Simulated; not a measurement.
Simulated. Plane-wave DFT: an element X is put into a periodic supercell of the crystal below and the atoms relax. X is one of the candidates, and is told by the neutral defect's formation energy over the elements (uncorrected), its moments where the run had spin, and its relaxed neighbours, eight at most.

```
cell
1.0
     5.4535    0.0000    0.0000
    -2.7268    4.7229    0.0000
     0.0000    0.0000    6.8030
Gd In
4 2
Direct
  0.3333 0.6667 0.7500
  0.6667 0.3333 0.2500
  0.0000 0.0000 0.0000
  0.0000 0.0000 0.5000
  0.3333 0.6667 0.2500
  0.6667 0.3333 0.7500
```

- host atoms in supercell: 18
- functional: PBE
- wave cutoff: 420 eV
- k mesh: 3, 3, 3
- k shift: 0, 0, 0 mesh steps
- gaussian smearing: 0.05 eV
- start displacement: 0.05 angstrom
- electrons started on: no chosen atoms
- candidate elements: P, S, Se, Br, Hf, Bi
- found formation energy: 0.817 eV
- found moment change of cell: -6.39 muB
- found absolute moment of cell: 84.44 muB
- found largest move from host sites: 0.119 angstrom
- found added atom moment: 0.3 muB

```
supercell vector  supercell times a (host cell vectors)  supercell times b (host cell vectors)  supercell times c (host cell vectors)
               A                                      1                                      1                                     -1
               B                                      0                                     -1                                     -1
               C                                     -1                                      0                                     -1
```

| change element | change kind | change place a (host cell vectors) | change place b (host cell vectors) | change place c (host cell vectors) |
| --- | --- | --- | --- | --- |
| X | on Gd | 0.3333 | 0.6667 | -1.25 |

```tsv
found neighbour element	found neighbour distance (angstrom)
In	3.047
In	3.048
In	3.048
In	3.304
In	3.34
Gd	3.465
Gd	3.465
Gd	3.466
```

Problem. Which element is X?

Solution. Hf.

Caveats: Gd without a U keeps its half-filled shell, but its 4f levels lie too near the Fermi level; open f or d shells may hold a state above the lowest; one random start near the defect, so other minima are possible; the supercell is small.

Wall time of the runs: PBE single point (18 atoms), 37 s; PBE cell relaxation (6 atoms), 55 s; PBE relaxation (18 atoms), 9.2 min. They ran on 8 threads of Arm Neoverse V2. Launch command: `dft run input.yaml --threads 8 --pin off --max-ram 14336MiB --backend cpu --events-out ev --progress --plain --runs-dir out`. This isn't a like-for-like benchmark. The machines were shared with other jobs. The program was a development build.
